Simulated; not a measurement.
Predict the output of the script below (the DFT code, driven from Python).

Script `run_eos.py`:
```python
"""Energy against volume for BAs, with a fit."""

import warnings

import dft as az
import numpy as np
from pymatgen.analysis.eos import EOS

VECTORS = np.array([
    [3.39093401, 0.0, 0.0],
    [-1.695467, 2.93663499, 0.0],
    [0.0, 0.0, 5.609546],
])
SITES = [
    ("B", (1 / 3, 2 / 3, 0.374676)),
    ("B", (2 / 3, 1 / 3, 0.874676)),
    ("As", (1 / 3, 2 / 3, 0.000323)),
    ("As", (2 / 3, 1 / 3, 0.500323)),
]


def on_lattice(cell):
    crystal = az.Crystal(lattice=az.Lattice.of(cell))
    for symbol, position in SITES:
        crystal = crystal.atom(symbol, position)
    return crystal

warnings.simplefilter("ignore", az.DeckWarning)

# scale the volume, keep shape and fractions
volumes, energies = [], []
for scale in np.linspace(0.92, 1.08, 7):
    cell = VECTORS * scale ** (1 / 3)
    calc = (
        on_lattice(cell).calculation()
        .functional("pbesol")
        .occupations("fixed")
        .basis(500)
        .kpoints(6, 6, 4)
    )
    report = calc.run(threads=1).report
    volumes.append(abs(np.linalg.det(cell)) / len(SITES))
    energies.append(report["free_energy_ev"] / len(SITES))
    print(f"V = {volumes[-1]:8.4f} A^3/atom  F = {energies[-1]:.5f} eV/atom")

for form in ["vinet", "murnaghan"]:
    fit = EOS(eos_name=form).fit(volumes, energies)
    print(f"{form:18s} V0 {fit.v0:8.4f} A^3/atom  B0 {fit.b0_GPa:7.1f} GPa  B1 {fit.b1:5.2f}")
```

Running `python run_eos.py` prints:
```text
V =  12.8477 A^3/atom  F = -2482.85485 eV/atom
V =  13.2201 A^3/atom  F = -2482.86821 eV/atom
V =  13.5925 A^3/atom  F = -2482.87141 eV/atom
V =  13.9649 A^3/atom  F = -2482.86579 eV/atom
V =  14.3373 A^3/atom  F = -2482.85249 eV/atom
V =  14.7097 A^3/atom  F = -2482.83252 eV/atom
V =  15.0821 A^3/atom  F = -2482.80678 eV/atom
vinet              V0  13.5333 A^3/atom  B0   141.0 GPa  B1  4.09
murnaghan          V0  13.5323 A^3/atom  B0   140.8 GPa  B1  4.25
```

A third-order Birch-Murnaghan fit through the 7 points has its minimum at 13.53 Å³ an atom, 3.1 % below the typed cell, with a bulk modulus of 141 GPa and dB/dP = 4.1. From that minimum the energy rises by 16.7 meV an atom on the compressed side and 64.7 meV on the expanded side.

Total energies depend on the potentials; only differences at equal settings carry meaning. Shape and fractional positions are held along the curve, so the bulk modulus is an upper value where they are free to relax. For a gap this small the mesh is coarse, and bands can meet between its points. The structure comes from a database of computed cells and needn't be a stable or known phase. It ran for 16 s on 1 thread of Intel(R) Xeon(R) Processor @ 2.30GHz, on a shared host, peak memory 0.61 GiB.
